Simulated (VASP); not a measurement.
# Mg2Si (Fm-3m) in VASP: notebook

Mg2Si is run at these levels: PBEsol; tasks: single point, relaxation of cell and atoms.

Everything below comes from runs of VASP 6.6.1. Logs are shortened: lines on timing, memory, paths and dates and some standing lists are left out, and cuts for length are marked.

## (1) The cell of the first run

Symmetry: Fm-3m, No. 225, cubic system. The conventional cell has a = 6.326 Å, b = 6.326 Å, c = 6.326 Å, α = 90.00°, β = 90.00°, γ = 90.00°. Mg (site symmetry -43m) has 4 Si at 2.74 Å and 6 Mg at 3.16 Å within 3.6 Å. Si (site symmetry m-3m) has 8 Mg at 2.74 Å within 3.6 Å.

## (2) Single point, PBEsol

INCAR

```
SYSTEM = Mg2Si
PREC = Accurate
ENCUT = 520
EDIFF = 1E-6
ISMEAR = 0
SIGMA = 0.01
LREAL = .False.
LASPH = .True.
NELM = 60
ALGO = Normal
ISIF = 2
LWAVE = .False.
LCHARG = .True.
GGA = PS
LELF = .True.
LVHAR = .True.
NBANDS = 11
```

KPOINTS

```
Automatic mesh
0
Gamma
  10 10 10
  0 0 0
```

POSCAR

```
Mg2Si
1.0
    0.0000000000      3.1630558917      3.1630558917
    3.1630558917      0.0000000000      3.1630558917
    3.1630558917      3.1630558917      0.0000000000
Mg Si
2 1
Direct
    0.2500000000      0.2500000000      0.2500000000
    0.7500000000      0.7500000000      0.7500000000
    0.0000000000      0.0000000000      0.0000000000
```

Potentials or basis: VASP PAW PBE potentials, release 64 (Mg, Si).

On the command line:

```bash
> cat potpaw_PBE.64/Mg/POTCAR potpaw_PBE.64/Si/POTCAR > POTCAR
> mpirun -np 1 vasp_std > vasp.out
```

OUTCAR:

```text
SYSTEM = Mg2Si
   PREC = Accurate
   ENCUT = 520
   EDIFF = 1E-6
   ISMEAR = 0
   LREAL = .False.
   LASPH = .True.
   NELM = 60
   ISIF = 2
   GGA = PS

 ion  position               nearest neighbor table
   1  0.250  0.250  0.250-   3 2.74   3 2.74   3 2.74   3 2.74   2 3.16   2 3.16   2 3.16   2 3.16
                             2 3.16   2 3.16
   2  0.750  0.750  0.750-   3 2.74   3 2.74   3 2.74   3 2.74   1 3.16   1 3.16   1 3.16   1 3.16
                             1 3.16   1 3.16
   3  0.000  0.000  0.000-   2 2.74   1 2.74   2 2.74   1 2.74   2 2.74   2 2.74   1 2.74   1 2.74

  LATTYP: Found a face centered cubic cell.
 ALAT       =     6.3261117834

  Lattice vectors:

 A1 = (   0.0000000000,   3.1630558917,   3.1630558917)
 A2 = (   3.1630558917,   0.0000000000,   3.1630558917)
 A3 = (   3.1630558917,   3.1630558917,   0.0000000000)

Analysis of symmetry for initial positions (statically):
=====================================================================
 Subroutine PRICEL returns:
 Original cell was already a primitive cell.

 Routine SETGRP: Setting up the symmetry group for a
 face centered cubic supercell.

 Subroutine GETGRP returns: Found 48 space group operations
 (whereof 48 operations were pure point group operations)
 out of a pool of 48 trial point group operations.

The static configuration has the point symmetry O_h .

Analysis of symmetry for dynamics (positions and initial velocities):
=====================================================================
 Subroutine PRICEL returns:
 Original cell was already a primitive cell.

 Routine SETGRP: Setting up the symmetry group for a
 face centered cubic supercell.

 Subroutine GETGRP returns: Found 48 space group operations
 (whereof 48 operations were pure point group operations)
 out of a pool of 48 trial point group operations.

The dynamic configuration has the point symmetry O_h .

 Subroutine INISYM returns: Found 48 space group operations
 (whereof 48 operations are pure point group operations),
 and found     1 'primitive' translations

----------------------------------------------------------------------------------------

                                     Primitive cell

  volume of cell :      63.2923

  direct lattice vectors                    reciprocal lattice vectors
     0.000000000  3.163055892  3.163055892    -0.158074981  0.158074981  0.158074981
     3.163055892  0.000000000  3.163055892     0.158074981 -0.158074981  0.158074981
     3.163055892  3.163055892  0.000000000     0.158074981  0.158074981 -0.158074981

  length of vectors
     4.473236541  4.473236541  4.473236541     0.273793899  0.273793899  0.273793899

  position of ions in fractional coordinates (direct lattice)
     0.250000000  0.250000000  0.250000000
     0.750000000  0.750000000  0.750000000
     0.000000000  0.000000000  0.000000000

  ion indices of the primitive-cell ions
   primitive index   ion index
                 1           1
                 2           2
                 3           3

----------------------------------------------------------------------------------------

 KPOINTS: Automatic mesh

Automatic generation of k-mesh.
 Grid dimensions read from file:
 generate k-points for:   10   10   10

 Generating k-lattice:

  Cartesian coordinates                     Fractional coordinates (reciprocal lattice)
    -0.015807498  0.015807498  0.015807498     0.100000000  0.000000000  0.000000000
     0.015807498 -0.015807498  0.015807498     0.000000000  0.100000000  0.000000000
     0.015807498  0.015807498 -0.015807498     0.000000000  0.000000000  0.100000000

  Length of vectors
     0.027379390  0.027379390  0.027379390

  Shift w.r.t. Gamma in fractional coordinates (k-lattice)
     0.000000000  0.000000000  0.000000000

 Subroutine IBZKPT returns following result:
 ===========================================

 Found     47 irreducible k-points:

 Following reciprocal coordinates:
            Coordinates               Weight
  0.000000  0.000000  0.000000      1.000000
  0.100000  0.000000  0.000000      8.000000
  0.200000  0.000000  0.000000      8.000000
  0.300000  0.000000  0.000000      8.000000
  0.400000  0.000000  0.000000      8.000000
  0.500000  0.000000  0.000000      4.000000
[... 16 lines left out ...]
  0.300000  0.300000  0.000000      6.000000
  0.400000  0.300000  0.000000     24.000000
 [... further k-points ...]
   k-points           NKPTS =     47   k-points in BZ     NKDIM =     47   number of bands    NBANDS=     11
   number of dos      NEDOS =    301   number of ions     NIONS =      3
   total plane-waves  NPLWV =  46656
   dimension x,y,z NGX =    36 NGY =   36 NGZ =   36
   dimension x,y,z NGXF=    72 NGYF=   72 NGZF=   72
   ions per type =               2   1
   NGX,Y,Z   is equivalent  to a cutoff of  13.38, 13.38, 13.38 a.u.
   NGXF,Y,Z  is equivalent  to a cutoff of  26.76, 26.76, 26.76 a.u.
 SYSTEM =  Mg2Si
   PREC   = accura    normal or accurate (medium, high low for compatibility)
   ISTART =      0    job   : 0-new  1-cont  2-samecut
   ICHARG =      2    charge: 1-file 2-atom 10-const
   ISPIN  =      1    spin polarized calculation?
   LNONCOLLINEAR =      F non collinear calculations
   LSORBIT =      F    spin-orbit coupling
   LASPH  =      T    aspherical Exc in radial PAW
   ENCUT  =  520.0 eV  38.22 Ry    6.18 a.u.   8.32  8.32  8.32*2*pi/ulx,y,z
   NELM   =     60;   NELMIN=  2; NELMDL= -5     # of ELM steps
   EDIFF  = 0.1E-05   stopping-criterion for ELM
   LREAL  =      F    real-space projection
[... 7 lines left out ...]
   TEBEG  =    0.0;   TEEND  =   0.0 temperature during run
   PSTRESS=    0.0 pullay stress
   NELECT =       8.0000    total number of electrons
   NUPDOWN=      -1.0000    fix difference up-down
   EMIN   =  10.00;   EMAX   =-10.00  energy-range for DOS
   EFERMI =   0.00;   METHOD = LEGACY
   ISMEAR =     0;   SIGMA  =   0.01  broadening in eV -4-tet -1-fermi 0-gaus
   EFERMI_NEDOS =   21; number of points for ismear=-14 and -15
   IALGO  =     38    algorithm
   IMIX   =      4    mixing-type and parameters
     AMIX     =   0.40;   BMIX     =  1.00
     AMIX_MAG =   1.60;   BMIX_MAG =  1.00
  volume/ion in A,a.u.               =      21.10       142.37
  Fermi-wavevector in a.u.,A,eV,Ry     =   0.821589  1.552578  9.184049  0.675009
  Thomas-Fermi vector in A             =   1.932775
   LORBIT       =      0    0 simple, 1 ext, 2 COOP (PROOUT), +10 PAW based schemes
   GGA     = PS    functional components
   LHFCALC =     F    Hartree Fock is set to
   AEXX    =    0.0000 exact exchange contribution
   IVDW    =     0    specifies the selected vdW correction
   LEPSILON=     F    determine dielectric tensor
   LRPA    =     F    only Hartree local field effects (RPA)
 non-spin polarized calculation
 Gauss-broadening in eV      SIGMA  =   0.01
  energy-cutoff  :      520.00
  volume of cell :       63.29
 maximum number of plane-waves:      1724
 NGX is ok and might be reduce to    36
   NGX = 17   NGY = 17   NGZ = 17

 number of electron       8.0000000 magnetization

 Free energy of the ion-electron system (eV)
  ---------------------------------------------------
  ext. energy  EPLUGINS =         0.00000000
  ---------------------------------------------------
  free energy    TOTEN  =        -9.67221409 eV

  energy without entropy =       -9.67221409  energy(sigma->0) =       -9.67221409

 E-fermi :   3.6865     XC(G=0):  -8.9140

 val. band max:        3.6226013084   @ k =   0.0000   0.0000   0.0000
 cond. band min:       3.7344208575   @ k =   0.5000   0.5000   0.0000
 fundamental gap:      0.1118195492
 Fermi energy:         3.6865413887

 k-point     1 :       0.0000    0.0000    0.0000
  band No.  band energies     occupation
      1      -5.5477      2.00000
      2       3.6226      2.00000
      3       3.6226      2.00000
      4       3.6226      2.00000
      5       5.5062      0.00000
      6       6.1824      0.00000
      7       6.1824      0.00000
      8       6.1824      0.00000
      9       9.2576      0.00000
     10       9.2576      0.00000
     11      10.2185      0.00000

 k-point     2 :       0.1000    0.0000    0.0000
  band No.  band energies     occupation
      1      -5.4563      2.00000
      2       2.7859      2.00000
      3       3.5165      2.00000
      4       3.5165      2.00000
      5       5.7165      0.00000
      6       6.3736      0.00000
      7       6.3736      0.00000
      8       6.6397      0.00000
      9       8.7947      0.00000
     10       8.7947      0.00000
     11      10.4817      0.00000

 k-point     3 :       0.2000    0.0000    0.0000
  band No.  band energies     occupation
      1      -5.1901      2.00000
      2       1.4526      2.00000
      3       3.2964      2.00000
      4       3.2964      2.00000
      5       5.4521      0.00000
      6       6.6490      0.00000
      7       6.6490      0.00000
      8       7.8839      0.00000
      9       8.4681      0.00000
     10       8.4681      0.00000
     11       9.9924      0.00000

 k-point     4 :       0.3000    0.0000    0.0000
  band No.  band energies     occupation
      1      -4.7814      2.00000
      2       0.1982      2.00000
      3       3.0925      2.00000
      4       3.0925      2.00000
      5       5.1616      0.00000
      6       6.5108      0.00000
      7       6.5108      0.00000
      8       8.7580      0.00000
      9       9.0451      0.00000
     10       9.0451      0.00000
     11       9.9754      0.00000

 k-point     5 :       0.4000    0.0000    0.0000
  band No.  band energies     occupation
      1      -4.3272      2.00000
      2      -0.7834      2.00000
      3       2.9609      2.00000
      4       2.9609      2.00000
      5       4.9718      0.00000
      6       6.2507      0.00000
      7       6.2507      0.00000
      8       8.6621      0.00000
      9      10.2313      0.00000
     10      10.2313      0.00000
     11      11.1196      0.00000
[... 211 lines left out ...]
 k-point    21 :      -0.3000    0.2000    0.0000
  band No.  band energies     occupation
      1      -4.2138      2.00000
      2      -0.2418      2.00000
      3       1.0936      2.00000
      4       2.8191      2.00000
      5       5.4274      0.00000
      6       7.1287      0.00000
      7       7.2243      0.00000
      8       8.4143      0.00000
      9       8.4422      0.00000
     10      11.2192      0.00000
     11      11.7171      0.00000

 k-point    22 :      -0.2000    0.2000    0.0000
  band No.  band energies     occupation
      1      -4.6421      2.00000
      2       0.5244      2.00000
      3       1.4610      2.00000
      4       3.1590      2.00000
      5       5.9019      0.00000
      6       7.1654      0.00000
      7       7.2038      0.00000
      8       7.4301      0.00000
      9       7.5167      0.00000
     10      11.5298      0.00000
     11      11.8469      0.00000

 k-point    23 :       0.3000    0.3000    0.0000
  band No.  band energies     occupation
      1      -4.5156      2.00000
      2       0.6307      2.00000
      3       2.1058      2.00000
      4       2.1058      2.00000
      5       4.5636      0.00000
      6       4.7761      0.00000
      7       9.0768      0.00000
      8       9.0768      0.00000
      9       9.9053      0.00000
     10      10.5726      0.00000
     11      13.0346      0.00000

 k-point    24 :       0.4000    0.3000    0.0000
  band No.  band energies     occupation
      1      -4.1563      2.00000
      2       0.0420      2.00000
      3       1.5844      2.00000
      4       1.9600      2.00000
      5       4.3906      0.00000
      6       4.9294      0.00000
      7       9.1095      0.00000
      8       9.1936      0.00000
      9      11.2558      0.00000
     10      11.4710      0.00000
     11      12.9186      0.00000

 [... further k-points ...]

------------------------ aborting loop because EDIFF is reached ----------------------------------------

  FORCE on cell =-STRESS in cart. coord.  units (eV):
  Direction    XX          YY          ZZ          XY          YZ          ZX
  --------------------------------------------------------------------------------------
  -------------------------------------------------------------------------------------
  Total       -0.0137279     -0.0137279     -0.0137279      0.0000000      0.0000000      0.0000000
  in kB       -0.3475067     -0.3475067     -0.3475067      0.0000000      0.0000000      0.0000000
  external PRESSURE =      -0.3475067 kB  Pullay stress =       0.0000000 kB

 VOLUME and BASIS-vectors are now :
 -----------------------------------------------------------------------------
  energy-cutoff  :      520.00
  volume of cell :       63.29
      direct lattice vectors                 reciprocal lattice vectors
     0.000000000  3.163055892  3.163055892    -0.158074981  0.158074981  0.158074981
     3.163055892  0.000000000  3.163055892     0.158074981 -0.158074981  0.158074981
     3.163055892  3.163055892  0.000000000     0.158074981  0.158074981 -0.158074981

 POSITION                                       TOTAL-FORCE (eV/Angst)
 -----------------------------------------------------------------------------------
      1.58153      1.58153      1.58153         0.000000      0.000000      0.000000
      4.74458      4.74458      4.74458        -0.000000     -0.000000     -0.000000
      0.00000      0.00000      0.00000        -0.000000      0.000000     -0.000000
 -----------------------------------------------------------------------------------
    total drift:                               -0.000000     -0.000000     -0.000000

  FREE ENERGIE OF THE ION-ELECTRON SYSTEM (eV)
  ---------------------------------------------------
  free  energy   TOTEN  =        -9.6722140931 eV

  energy  without entropy=       -9.6722140931  energy(sigma->0) =       -9.67221409
```

Wall time 32 s (1 thread of Intel Xeon 8259CL, shared host); peak memory 0.21 GiB.

What came out:

```yaml
Free_energy: -9.6722 eV
Pressure: 0.0 GPa
Band_gap_on_the_k_mesh: 0.11 eV (least direct gap 1.88 eV)
```

Levels at points of the mesh, in eV from the valence-band top:
| k point | band 2 | band 3 | band 4 | band 5 | band 6 | band 7 |
| --- | --- | --- | --- | --- | --- | --- |
| (0.00, 0.00, 0.00) | 0.00 | 0.00 | 0.00 | 1.88 | 2.56 | 2.56 |
| (0.50, 0.00, 0.00) | -4.82 | -0.71 | -0.71 | 1.28 | 2.52 | 2.52 |
| (0.50, 0.50, 0.00) | -4.47 | -1.97 | -1.97 | 0.11 | 0.41 | 7.95 |

Caveat: semilocal functionals underestimate gaps, and a narrow one can read as zero; the PAW data sets were made with another functional, which shifts forces and pressure a little. A k mesh can miss the band edges.

## (3) Relaxation of cell and atoms, PBEsol

This run uses another cell than the first one, of 21.34 Å³/atom.

INCAR

```
SYSTEM = Mg2Si
PREC = Accurate
ENCUT = 600
EDIFF = 1E-7
ISMEAR = 0
SIGMA = 0.01
LREAL = .False.
LASPH = .True.
NELM = 80
ALGO = Normal
ISIF = 3
LWAVE = .False.
LCHARG = .False.
GGA = PS
IBRION = 2
NSW = 100
EDIFFG = -0.005
```

KPOINTS

```
regular mesh
0
Gamma
  10 10 10
  0 0 0
```

POSCAR

```
Mg2Si
1.0
    0.0000000000      3.1750000000      3.1750000000
    3.1750000000      0.0000000000      3.1750000000
    3.1750000000      3.1750000000      0.0000000000
Mg Si
2 1
Direct
    0.2500000000      0.2500000000      0.2500000000
    0.7500000000      0.7500000000      0.7500000000
    0.0000000000      0.0000000000      0.0000000000
```

Potentials or basis: VASP PAW PBE potentials, release 64 (Mg, Si).

On the command line:

```bash
> cat potpaw_PBE.64/Mg/POTCAR potpaw_PBE.64/Si/POTCAR > POTCAR
> mpirun -np 1 vasp_std > vasp.out
```

Run time: 55 s. Hardware: 1 thread of Intel Xeon 8259CL, shared host; peak memory 0.23 GiB.

It converged, with:

```
Free energy                           : -9.6724 eV
Relaxed volume                        : 21.08 Å³/atom
Relaxed cell                          : a = 4.472 Å, b = 4.472 Å, c = 4.472 Å, α = 60.00°, β = 60.00°, γ = 60.00°
Space group after relaxing (to 0.1 Å) : Fm-3m (No. 225)
Energy gained by relaxing             : 0.5 meV/atom
Ionic steps                           : 3
Pressure after relaxing               : 0.0 GPa
Band gap on the k mesh                : 0.11 eV (least direct gap 1.89 eV)
```

The path:
```tsv
step	energy change (eV)	largest force (eV/Å)	pressure (GPa)	volume (Å³)
1	0.0000	0.0000	-0.66	64.01
2	-0.0016	0.0000	0.05	63.20
3	-0.0016	0.0000	0.00	63.25
```

Final structure:
```
Mg Si
1.0
     0.00000    3.16238    3.16238
     3.16238    0.00000    3.16238
     3.16238    3.16238    0.00000
Mg Si
2 1
Direct
  0.25000 0.25000 0.25000
  0.75000 0.75000 0.75000
  0.00000 0.00000 0.00000
```

Levels at points of the mesh, in eV from the valence-band top:
```tsv
k point	band 1	band 2	band 3	band 4	band 5	band 6	band 7	band 8
(0.00, 0.00, 0.00)	-9.17	0.00	0.00	0.00	1.89	2.56	2.56	2.56
(0.50, 0.00, 0.00)	-7.72	-4.82	-0.71	-0.71	1.29	2.52	2.52	4.94
(0.50, 0.50, 0.00)	-7.15	-4.47	-1.97	-1.97	0.11	0.41	7.95	7.95
```

Caveat: semilocal functionals underestimate gaps, and a narrow one can read as zero; the PAW data sets were made with another functional, which shifts forces and pressure a little. A k mesh can miss the band edges.
